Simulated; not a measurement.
**Two self-consistent states of YbBrO**

An SCF can end in more than one state. Here YbBrO, a crystal from a database, its volume scaled a little, is run from each state found earlier: which lies lowest, and what else changes?

Computed, not measured: unnamed code, DFT, r2SCAN, plane waves, PAW.

## 1. The structure

It takes space group P4/nmm (No. 129, tetragonal). Conventional cell: a = 3.760 Å, b = 3.760 Å, c = 8.254 Å, α = 90.00°, β = 90.00°, γ = 90.00°. Br (site symmetry 4mm) is surrounded by 4 Yb at 3.12 Å. Yb (site symmetry 4mm) has 4 O at 2.18 Å and 4 Br at 3.12 Å as nearest neighbours. Around O (site symmetry -4m2) lie 4 Yb at 2.18 Å.

Its coordinates follow in the input file.

The states: A, Yb3 up, Yb4 up (collinear spin); B, Yb3 up, Yb4 down (collinear spin). Each run reads its own saved solution as saved_state.

## 2. Run from state A

Input file input.yaml:

```yaml
crystal:
  lattice:
    - [3.75987554, 0.0, 0.0]
    - [0.0, 3.75987554, 0.0]
    - [0.0, 0.0, 8.25449993]
  atoms:
    - { symbol: Br, position: [0.0, 0.5, 0.67], spin: 0.0 }
    - { symbol: Br, position: [0.5, 0.0, 0.33], spin: 0.0 }
    - { symbol: Yb, position: [0.0, 0.5, 0.133], spin: 1.0 }
    - { symbol: Yb, position: [0.5, 0.0, 0.867], spin: 1.0 }
    - { symbol: O, position: [0.0, 0.0, 0.0], spin: 0.0 }
    - { symbol: O, position: [0.5, 0.5, 0.0], spin: 0.0 }
kpoints:
  mp_grid: { grid: [5, 5, 2], shift: [0.5, 0.5, 0.0] }
  band_path:
    path:
      - [0.0, 0.0, 0.0]
      - [0.0, 0.5, 0.0]
      - [0.5, 0.5, 0.0]
      - [0.0, 0.0, 0.0]
      - [0.0, 0.0, 0.5]
      - [0.0, 0.5, 0.5]
      - [0.5, 0.5, 0.5]
      - [0.0, 0.0, 0.5]
    npoints: 7
magnetization:
  spin_polarized: true
scf:
  occupations: { method: fermi_dirac }
  lower_state_search: "off"
  max_iter: 200
hamiltonian:
  pseudopotentials: { kind: paw }
  xc: r2scan
basis:
  ecutwfc: 500
  fft_grid_basis: typed
output:
  forces: true
  stress: true
  eigenvalues: true
  bader: true
  populations: true
  elf: true
  write_potential: true
  volumetric_format: npy
  dos:
    e_range: [-12, 8]
    de: 0.05
    projected: { site_lists: { Br: [Br], O: [O], Yb: [Yb] } }
checkpoint:
  read: saved_state
```

Log (excerpt; [...] marks lines left out):

```text
Warning: RAYON_NUM_THREADS=1 ignored (pool sized by the plan → 1); use --threads N
Yb: projections on atomic orbitals take those of the free atom [Kr 4d10] 4f14 5s2 5p6 5d0 6s2, of charge +0.00 (hamiltonian.pseudopotentials.projection_atoms); the dataset's partial waves leave at most 1.5e-4 of an orbital's norm unspanned inside its sphere
[...]
Pseudopotentials: kind: paw
Pseudopotential: Br, paw, valence charge 7, recommended cutoff 500 eV (meta_gga), Br.paw
Pseudopotential: Yb, paw, valence charge 24, recommended cutoff 500 eV (meta_gga), Yb.paw
Pseudopotential: O, paw, valence charge 6, recommended cutoff 500 eV (meta_gga), O.paw
Functional definition: r2SCAN
[...]
Crystal: 6 atoms, lattice volume = 116.691 Å³
Basis set: ecut = 500 eV, 2975 PW (Γ), exchange–correlation on 120×120×256 points (64 copies of the dense FFT grid, shifted against one another)
Bands: 46, of which v1, the nominal top of the filled ones, is band 37 counted from 1 (36 counted from 0)
Symmetry: 16 space group operations
Space group: P4/nmm (ITA 129), of the structure as read, at distance tolerance 4.9e-5 Å
Magnetic group: BNS 129.411 (UNI 1071), of the structure as read, at distance tolerance 4.9e-5 Å
k-points: 12 of 50
[...]
Starting moments: Σ|m| = 2 μB on 2 of 6 sites; this step starts from the density that it was given
[...]
Free energy (F): -34346.304912 eV
[...]
E sigma→0 (E₀):  -34346.284391 eV
Entropy (-TS):   -0.041042 eV (-6.840 meV/atom)
Fermi energy:    8.257997 eV
[...]
--- Forces (eV/Å), atoms counted from 1 ---
  atom   1  Br     0.00000000     0.00000000    -0.04982994
  atom   2  Br     0.00000000     0.00000000     0.04982994
  atom   3  Yb     0.00000000     0.00000000     0.54370229
  atom   4  Yb     0.00000000     0.00000000    -0.54370229
  atom   5  O      0.00000000     0.00000000    -0.00000000
  atom   6  O      0.00000000     0.00000000    -0.00000000
[...]
--- Stress (GPa, compression-positive) ---
        1.896478       0.000000       0.000000
        0.000000       1.896478       0.000000
        0.000000       0.000000       3.042572
  P = ⅓ Tr σ = 2.2785 GPa (22.785 kbar)
--- Band table (eV; the first three rows and the last of 24) ---
[...]
--- Löwdin populations: 6 sites ---
  site symbol       q [e]    m [muB]
     0     Br      7.0547     0.0158
     1     Br      7.0547     0.0158
     2     Yb     23.2686     0.8662
     3     Yb     23.2686     0.8662
     4      O      6.5669     0.1057
     5      O      6.5669     0.1057
  spilling = 0.002966 (of n_electrons = 74.000000)
--- Bader charges: 6 sites ---
  site symbol  charge [e]  shift [e]    m [muB]
     0     Br     -0.7497     0.0000     0.0129
     1     Br     -0.7497     0.0000     0.0129
     2     Yb      2.0968     0.0017     0.9104
     3     Yb      2.0968     0.0017     0.9104
     4      O     -1.3471     0.0017     0.0730
     5      O     -1.3471     0.0017     0.0730
  estimated error of the sums over rays = 2.5e-4 e
```

It took 78 s on 1 thread of an x86-64 CPU, shared host; peak memory 0.84 GiB.

## 3. What state A looks like

States per cell by energy window, from dos.tsv and pdos.tsv (tetrahedra; eV from the Fermi level):

```
from    to  total    up  down  Br p   O p  Yb d   Yb f
-5.0  -4.0   2.55  1.48  1.07  0.27  1.45  0.46   0.18
-4.0  -3.0   7.40  4.39  3.02  1.10  3.23  0.96   1.86
-3.0  -2.0  11.93  7.85  4.10  2.96  1.78  0.53   6.44
-2.0  -1.0  18.55  9.70  8.88  3.51  1.82  0.40  12.62
-1.0   0.0   9.56  2.61  6.96  2.83  1.45  0.14   5.03
 0.0   1.0   2.00  0.00  2.00  0.03  0.17  0.03   1.75
 1.0   2.0   0.00  0.00  0.00  0.00  0.00  0.00   0.00
 2.0   3.0   0.00  0.00  0.00  0.00  0.00  0.00   0.00
 3.0   4.0   0.00  0.00  0.00  0.00  0.00  0.00   0.00
```

By element, from the tables in the log (a charge is positive for electrons lost): Löwdin charges also hold the electrons that the projection spills.

```
element  atoms  Bader charge (e)  Bader volume (Å³)  Löwdin charge (e)  Bader moment, size (μB)
     Br      2             -0.75               33.6              -0.05                     0.01
     Yb      2             +2.10               13.2              +0.73                     0.91
      O      2             -1.35               11.4              -0.57                     0.07
```

The Löwdin projection spills 0.3 % of the electrons and depends on the orbitals chosen; where it disagrees with Bader's partition, neither is an observable.

The main site moments: Yb3 up, Yb4 up.

## 4. State B: the run

Edit input.yaml of step 2 so:

```diff
@@ -9,3 +9,3 @@
     - { symbol: Yb, position: [0.0, 0.5, 0.133], spin: 1.0 }
-    - { symbol: Yb, position: [0.5, 0.0, 0.867], spin: 1.0 }
+    - { symbol: Yb, position: [0.5, 0.0, 0.867], spin: -1.0 }
     - { symbol: O, position: [0.0, 0.0, 0.0], spin: 0.0 }
@@ -14,13 +14,2 @@
   mp_grid: { grid: [5, 5, 2], shift: [0.5, 0.5, 0.0] }
-  band_path:
-    path:
-      - [0.0, 0.0, 0.0]
-      - [0.0, 0.5, 0.0]
-      - [0.5, 0.5, 0.0]
-      - [0.0, 0.0, 0.0]
-      - [0.0, 0.0, 0.5]
-      - [0.0, 0.5, 0.5]
-      - [0.5, 0.5, 0.5]
-      - [0.0, 0.0, 0.5]
-    npoints: 7
 magnetization:
```

Log (excerpt; [...] marks lines left out):

```text
Warning: RAYON_NUM_THREADS=1 ignored (pool sized by the plan → 1); use --threads N
Yb: projections on atomic orbitals take those of the free atom [Kr 4d10] 4f14 5s2 5p6 5d0 6s2, of charge +0.00 (hamiltonian.pseudopotentials.projection_atoms); the dataset's partial waves leave at most 1.5e-4 of an orbital's norm unspanned inside its sphere
[...]
[... 5 set-up lines as earlier in the session ...]
[...]
Crystal: 6 atoms, lattice volume = 116.691 Å³
Basis set: ecut = 500 eV, 2975 PW (Γ), exchange–correlation on 120×120×256 points (64 copies of the dense FFT grid, shifted against one another)
[...]
  atom   6  O      0.00000000     0.00000000     0.00001041
[...]
--- Stress (GPa, compression-positive) ---
        1.913043       0.000000      -0.000000
        0.000000       1.913043       0.000000
       -0.000000       0.000000       3.033317
  P = ⅓ Tr σ = 2.2865 GPa (22.865 kbar)
--- Band table (eV; the first three rows and the last of 24) ---
[...]
--- Löwdin populations: 6 sites ---
  site symbol       q [e]    m [muB]
     0     Br      7.0544    -0.0090
     1     Br      7.0544     0.0090
     2     Yb     23.2662     0.8780
     3     Yb     23.2662    -0.8780
     4      O      6.5692    -0.0000
     5      O      6.5692    -0.0000
  spilling = 0.002977 (of n_electrons = 74.000000)
--- Bader charges: 6 sites ---
  site symbol  charge [e]  shift [e]    m [muB]
     0     Br     -0.7491     0.0000    -0.0067
     1     Br     -0.7491     0.0000     0.0067
     2     Yb      2.0984     0.0017     0.9142
     3     Yb      2.0984     0.0017    -0.9142
     4      O     -1.3492     0.0017     0.0000
     5      O     -1.3492     0.0017     0.0000
  estimated error of the sums over rays = 2.6e-4 e
```

Wall time 92 s (1 thread of an x86-64 CPU, shared host); peak memory 0.72 GiB.

## 5. What state B looks like

Counts of states in windows (eV from the Fermi level; tetrahedra), total and projected:

```
from    to  total    up  down  Br p   O p  Yb d   Yb f
-5.0  -4.0   2.36  1.18  1.18  0.25  1.32  0.42   0.18
-4.0  -3.0   7.64  3.82  3.82  1.13  3.37  1.00   1.87
-3.0  -2.0  11.10  5.55  5.55  2.85  1.70  0.51   5.85
-2.0  -1.0  19.64  9.83  9.83  3.47  1.95  0.40  13.60
-1.0   0.0   9.27  4.63  4.63  2.95  1.39  0.16   4.65
 0.0   1.0   2.00  1.00  1.00  0.03  0.17  0.03   1.76
 1.0   2.0   0.00  0.00  0.00  0.00  0.00  0.00   0.00
 2.0   3.0   0.00  0.00  0.00  0.00  0.00  0.00   0.00
 3.0   4.0   0.00  0.00  0.00  0.00  0.00  0.00   0.00
```

Gathered by element (positive charge: electrons given up): Löwdin charges also hold the electrons that the projection spills.

```
element  atoms  Bader charge (e)  Bader volume (Å³)  Löwdin charge (e)  Bader moment, size (μB)
     Br      2             -0.75               33.6              -0.06                     0.01
     Yb      2             +2.10               13.2              +0.73                     0.91
      O      2             -1.35               11.4              -0.57                     0.00
```

Löwdin charges rest on a small set of atomic orbitals that misses 0.3 % of the electrons, so they need not add up to the cell's charge and can differ from Bader's even in sign.

The main site moments: Yb3 up, Yb4 down.

## 6. Results

```
state  free energy (meV/atom)  largest site moment (μB)  size of the net moment (μB/cell)  gap (eV)  pressure (GPa)  largest force (eV/Å)  SCF cycles
    A                     0.0                      0.91                              1.99      0.47             2.3                  0.54          10
    B                     1.4                      0.91                              0.00      0.55             2.3                  0.54          13
```

State A lies lowest, 1.4 meV per atom under state B. Every run converged, so convergence alone does not show that a state is the lowest.
